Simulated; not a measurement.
## Strain and the gap of CsI (Fm-3m)

CsI (Fm-3m) from a database structure, relaxed with r2SCAN in a plane-wave code. Space group Fm-3m (No. 225), cubic; conventional cell a = 7.786 Å, 58.99 Å³ an atom. Cs is surrounded by 6 I at 3.89 Å; I is surrounded by 6 Cs at 3.89 Å.

The axes x, y and z are those of this cell:
```
Cs I
1.0
     0.00000    3.89277    3.89277
     3.89277    0.00000    3.89277
     3.89277    3.89277    0.00000
Cs I
1 1
Direct
  0.00000 0.00000 0.00000
  0.50000 0.50000 0.50000
```

Unstrained: With PBE the gap is 3.926 eV and direct, at Γ. With r2SCAN the gap is 4.478 eV and direct, at Γ. HSE06 gives a direct gap of 4.887 eV at Γ. Meshes: PBE 6×6×6, r2SCAN 6×6×6, HSE06 4×4×4. Strains are changes of length per length, and xy shears are angles. After each strain the atoms were relaxed again with r2SCAN in this cell and within any symmetry left, so distortions that break it or need a larger cell weren't tested; points keep the names that they have in the unstrained zone. No spin polarisation and no zero-point or thermal motion.

Changes of the least gap in eV (an overlap counts as a negative gap):
```tsv
strain	volume change (%)	space group	PBE	r2SCAN	HSE06	G0W0@PBE (mesh)	energy rise, r2SCAN (meV/atom)
biaxial +5.8 % in x and y, z held	+11.9	I4/mmm	-0.257	-0.264	-0.275	-0.18	24.8
uniaxial +5.85 % along z	+5.8	I4/mmm	-0.138	-0.145	-0.148	-0.10	11.2
isotropic -2.46 % on every length	-7.2	Fm-3m	+0.163	+0.170	+0.176	+0.11	10.9
xy shear, engineering strain (angle) +1.51 %	0.0	Immm	-0.010	-0.010	-0.010	-0.01	0.1
```
Unstrained, G0W0@PBE with 492 empty bands, a screening cutoff of 150 eV and a 4×4×4 mesh gives 6.04 eV on its mesh; the band count follows the volume. The G0W0 figures hold for the stated bands, cutoff and mesh and aren't extrapolated.

Biaxial +5.8 % in x and y, z held. HSE06: the gap goes from 4.887 to 4.612 eV (-0.275 eV); with r2SCAN the top three valence levels at Γ, degenerate before, become 1+2 from the top over 45 meV. Stress change with r2SCAN, compression positive: xx -0.97, yy -0.97, zz -0.26 GPa.

Uniaxial +5.85 % along z, other directions held. HSE06: the gap goes from 4.887 to 4.739 eV (-0.148 eV); with r2SCAN the top three valence levels at Γ, degenerate before, become 2+1 from the top over 49 meV. Stress change with r2SCAN, compression positive: xx -0.13, yy -0.13, zz -0.91 GPa.

Isotropic -2.46 % on every length. HSE06: the gap goes from 4.887 to 5.063 eV (+0.176 eV). Stress change with r2SCAN, compression positive: xx +0.87, yy +0.87, zz +0.87 GPa. For HSE06, dE_g/d ln V = -2.4 eV over this step.

Xy shear, engineering strain (angle) +1.51 %. HSE06: the gap goes from 4.887 to 4.877 eV (-0.010 eV); with r2SCAN the top three valence levels at Γ, degenerate before, become 1+1+1 from the top over 19 meV. Stress change with r2SCAN, compression positive: xx 0.00, yy 0.00, zz 0.00, xy -0.03 GPa.

No spin-orbit coupling is included; it can move band edges with weight on the heavy atoms by tenths of an eV.

The meshes of the hybrids are coarse, so their gaps aren't converged to the digits shown.

The splittings at Γ are without spin-orbit coupling, which is tenths of an eV in such compounds, regroups them and changes the shifts of the gap.

Time and hardware: 20 timed runs behind this (inputs of 2 atoms) took 0.74 s to 6.3 min of wall time each (median 14 s), on 4 threads of Arm Neoverse V2. Of these: PBE single point (5 runs), 0.74 to 1.6 s each; r2SCAN single point (5 runs), 1.7 to 4 s each; HSE06 single point (5 runs), 23 to 33 s each. Launch command: `dft run input.yaml --threads 4 --pin off --max-ram 4608MiB --backend cpu --events-out ev --progress --plain --runs-dir out`. This isn't a like-for-like benchmark. The hosts were shared with other jobs. The program was a development build.
